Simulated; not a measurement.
**TiS2: one candidate of a structure search**

The task: take a trial cell of TiS2 to zero force and stress.

Program: an electronic-structure code. Level of theory: DFT PBE, scalar-relativistic, plane waves, PAW. These are calculated values, not measurements.

### Step 1. The starting structure

It takes space group Fd-3m (No. 227, cubic). The conventional cell has a = 9.808 Å, b = 9.808 Å, c = 9.808 Å, α = 90.00°, β = 90.00°, γ = 90.00°. Ti (site symmetry -3m) is surrounded by 6 S at 2.43 Å. Around S (site symmetry 3m) lie 3 Ti at 2.43 Å.

Coordinates:

```cif
data_structure
_symmetry_space_group_name_H-M 'Fd-3m:1'
_symmetry_Int_Tables_number 227
_cell_length_a 9.8085
_cell_length_b 9.8085
_cell_length_c 9.8085
_cell_angle_alpha 90.000
_cell_angle_beta 90.000
_cell_angle_gamma 90.000
_cell_volume 943.64
loop_
_atom_site_label
_atom_site_type_symbol
_atom_site_symmetry_multiplicity
_atom_site_Wyckoff_symbol
_atom_site_fract_x
_atom_site_fract_y
_atom_site_fract_z
_atom_site_occupancy
Ti1 Ti 16 c 0.87500 0.87500 0.12500 1
S1 S 32 e 0.37242 0.37242 0.37242 1
```

The start is a polymorph listed in a database, not an invented cell.

### Step 2. A first look at the guess

input.yaml

```yaml
crystal:
  lattice:
    - [0.0, 4.90423965, 4.90423965]
    - [4.90423965, 0.0, 4.90423965]
    - [4.90423965, 4.90423965, 0.0]
  atoms:
    - { symbol: Ti, position: [0.625, 0.625, 0.125], spin: 1.0 }
    - { symbol: Ti, position: [0.625, 0.125, 0.625], spin: 1.0 }
    - { symbol: Ti, position: [0.125, 0.625, 0.625], spin: 1.0 }
    - { symbol: Ti, position: [0.625, 0.625, 0.625], spin: -1.0 }
    - { symbol: S, position: [0.87242094, 0.87242094, 0.87242094] }
    - { symbol: S, position: [0.86726281, 0.37757906, 0.37757906] }
    - { symbol: S, position: [0.37757906, 0.37757906, 0.86726281] }
    - { symbol: S, position: [0.37757906, 0.86726281, 0.37757906] }
    - { symbol: S, position: [0.37757906, 0.37757906, 0.37757906] }
    - { symbol: S, position: [0.38273719, 0.87242094, 0.87242094] }
    - { symbol: S, position: [0.87242094, 0.38273719, 0.87242094] }
    - { symbol: S, position: [0.87242094, 0.87242094, 0.38273719] }
basis:
  ecutwfc: 420
kpoints:
  mp_grid: { grid: [4, 4, 4] }
hamiltonian:
  xc: pbe
scf:
  occupations: { method: gaussian, width: 0.1 }
  lower_state_search: "off"
output:
  forces: true
  stress: true
  eigenvalues: true
  populations: true
magnetization:
  spin_polarized: true
```

Run with:

```bash
dft run input.yaml --threads 1 --pin off --max-ram 2560MiB --backend cpu --events-out ev --progress --plain --runs-dir out
```

What it wrote (excerpt; [...] marks lines left out):

```text
Warning: RAYON_NUM_THREADS=1 ignored (pool sized by the plan → 1); use --threads N
[...]
Pseudopotentials: kind: paw
Pseudopotential: Ti, paw, valence charge 12, recommended cutoff 420 eV (normal), Ti.paw
Pseudopotential: S, paw, valence charge 6, recommended cutoff 420 eV (normal), S.paw
Functional definition: PBE
[...]
Crystal: 12 atoms, lattice volume = 235.909 Å³
Basis set: ecut = 420 eV, 4645 PW (Γ), exchange–correlation on 96×96×96 points (8 copies of the dense FFT grid, shifted against one another)
Bands: 62, of which v1, the nominal top of the filled ones, is band 48 counted from 1 (47 counted from 0)
Symmetry: 12 space group operations
Space group: R-3m (ITA 166), of the structure as read, at distance tolerance 6.2e-5 Å
Magnetic group: BNS 166.97 (UNI 1327), of the structure as read, at distance tolerance 6.2e-5 Å
k-points: 13 of 64
[...]
WARN: the starting moments were not kept: the SCF closed with an absolute magnetisation of 6.3e-6 μB, where they sum to 4 μB in size (4 sites). That is at most 0.1 of that sum. Measured as dr2_m measures the in/out step, that magnetisation stands 1.2e-12 eV from none, at or under the [...]
  atom   6  S     -0.05714692     0.05714910     0.05714910
  atom   7  S      0.05714910     0.05714910    -0.05714692
  atom   8  S      0.05714910    -0.05714692     0.05714910
[...]
--- Stress (GPa, compression-positive) ---
        0.738089      -0.000001      -0.000001
       -0.000001       0.738089      -0.000001
       -0.000001      -0.000001       0.738089
  P = ⅓ Tr σ = 0.7381 GPa (7.381 kbar)
--- Band table (eV; the first three rows and the last of 26) ---
[...]
--- Löwdin populations: 12 sites ---
  site symbol       q [e]    m [muB]
     0     Ti     11.2011    -0.0000
     1     Ti     11.2011    -0.0000
     2     Ti     11.2011    -0.0000
     3     Ti     11.2011     0.0000
     4      S      6.3246     0.0000
     5      S      6.3246    -0.0000
     6      S      6.3246    -0.0000
     7      S      6.3246    -0.0000
     8      S      6.3246     0.0000
     9      S      6.3246    -0.0000
    10      S      6.3246    -0.0000
    11      S      6.3246    -0.0000
  spilling = 0.006236 (of n_electrons = 96.000000)
```

Run time: 32 s. Hardware: 1 thread of Intel Xeon 6975P-C (Granite Rapids), shared host; peak memory 0.76 GiB.

Site by site:

```tsv
atom	Löwdin electrons
Ti1	11.20
Ti2	11.20
Ti3	11.20
Ti4	11.20
S5	6.32
S6	6.32
S7	6.32
S8	6.32
S9	6.32
S10	6.32
S11	6.32
S12	6.32
```

The Löwdin counts miss 0.60 of the 96 electrons, which the atomic orbitals do not span, so they are no charges.

Read-out: pressure 0.7 GPa, largest force 0.10 eV/Å, gap on this mesh none (metal). The coarse relaxation is skipped.

(Continued in part 2 of 3.)
